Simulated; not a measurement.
## MnAu: equation of state with LDA

MnAu:

```
Au Mn
1.0
     3.18872    0.00000    0.00000
     0.00000    3.18872    0.00000
     0.00000    0.00000    3.30986
Au Mn
1 1
Direct
  0.00000 0.00000 0.00000
  0.50000 0.50000 0.50000
```

The cell comes from a database or a generator and needn't be the stable form of this composition.

```json
{
 "Program": "unnamed code",
 "Task": "equation of state",
 "Functional": "LDA",
 "Potentials or basis": "built-in PAW",
 "Cutoff": "420 eV",
 "Density cutoff": "1680 eV",
 "k mesh": "8 × 8 × 8",
 "Occupations": "fermi-dirac, width 0.05 eV",
 "Spin": "collinear spin, ferromagnetic start",
 "Starting moments": "[0.0, 4.0] μB"
}
```

```json
{
 "Equilibrium volume": "14.95 Å³/atom (rough: see the caveat)",
 "Bulk modulus at fixed shape and positions": "154 GPa (rough)"
}
```

Energy against volume, from the lowest point:
```
volume (Å³/atom)  energy (meV/atom)
          15.818               0.00
          16.154              17.90
          16.491              40.27
          16.827              66.28
          17.164              95.30
          17.500             126.99
          17.837             161.13
```

All runs of the series together: 94 s on 2 threads of Intel(R) Xeon(R) Processor @ 2.50GHz (Skylake/Cascade Lake), with other jobs on the host.

Caveat: the minimum lies near or beyond the end of the volumes run; the cell was scaled at fixed shape and fractional positions, which overstates the stiffness of a crystal with free parameters, most of all of layers and chains. The run has no spin-orbit coupling, so splittings on Au are missing.
